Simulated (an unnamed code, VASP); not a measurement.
# One calculation of TiH, two programs

Contents of INCAR:

```
PREC     = Accurate       # precision mode
ENCUT    = 520            # plane-wave cutoff, eV
EDIFF    = 1E-6           # SCF threshold, eV
ISMEAR   = -1             # smearing method
SIGMA    = 0.05           # smearing width, eV
LREAL    = F              # projectors in reciprocal space
LASPH    = T              # aspherical terms in the spheres
NELM     = 80             # most SCF steps
ALGO     = Normal         # electronic algorithm
ISIF     = 2              # what is computed and relaxed
LWAVE    = F              # write WAVECAR
LCHARG   = T              # write CHGCAR
LELF     = T              # ELF
LVHAR    = T            
NBANDS   = 21             # bands
```

File KPOINTS:

```
Automatic mesh
0
Gamma
  8 8 5
```

File POSCAR:

```
TiH
1.0
    2.9474928546      0.0000000000      0.0000000000
    0.0000000000      2.9474928546      0.0000000000
    0.0000000000      0.0000000000      4.5681404800
Ti H
2 2
Direct
    0.4500000000      0.0000000000      0.4750000000
    0.0000000000      0.5000000000      0.0000000000
    0.0500000000      0.0000000000      0.2750000000
    0.0000000000      0.0000000000      0.7500000000
```

Input for the unnamed code:

```yaml
crystal:
  lattice:
    - [2.9474928546, 0.0, 0.0]
    - [0.0, 2.9474928546, 0.0]
    - [0.0, 0.0, 4.56814048]
  atoms:
    - { symbol: Ti, position: [0.45, 0.0, 0.475] }
    - { symbol: Ti, position: [0.0, 0.5, 0.0] }
    - { symbol: H, position: [0.05, 0.0, 0.275] }
    - { symbol: H, position: [0.0, 0.0, 0.75] }
kpoints:
  mp_grid: { grid: [8, 8, 5] }
scf:
  occupations: { method: fermi_dirac, width: 0.05 }
hamiltonian:
  xc: lda
  pseudopotentials: { kind: paw }
output:
  forces: true
  stress: true
  eigenvalues: true
  populations: true
```

Change from the starting cell: shortest bond scaled by 0.8, PAW files.

Alike in both runs: task single point; functional LDA; k mesh 8 × 8 × 5; occupations fermi-dirac, width 0.05 eV; no spin polarisation.

```csv
,VASP,unnamed code
version,VASP 6.6.1,unnamed code
potentials or method,"VASP PAW LDA potentials, release 64 (Ti_sv, H)","PAW with the unnamed code's default frozen-core files, scalar-relativistic"
plane-wave cutoff (eV),520,420
valence electrons in the cell,26,26
```

|  | VASP | unnamed code | unnamed code less VASP |
| --- | --- | --- | --- |
| pressure (GPa) | -1.5 | -1.6 | -0.11 |
| largest component of the traceless stress (GPa) | 11.09 | 11.00 | -0.088 |
| rms of the force components (eV/Å) | 2.000 | 1.986 | -0.0142 |

Atom by atom the forces differ by 0.014 eV/Å (rms over components).

Caveats: forces of over 1 eV/Å show positions far from the minimum, so gaps and moduli don't describe the material at rest.

Time and hardware:

|  | unnamed code | VASP |
| --- | --- | --- |
| wall time | 2.2 s | not given |
| run on | 1 thread | 1 core |
| processor | AMD EPYC 9R45 (Zen 5) | Intel Xeon 6975P-C (Granite Rapids) |
| launch command | `dft run input.yaml --threads 1 --pin off --max-ram 3072MiB --backend cpu --events-out ev --progress --plain --runs-dir out` | `mpirun -np 1 vasp_std > vasp.out` |

Each run was timed once on a shared host, so it is rough. A time includes anything else that the run computed. The unnamed code was a development build.
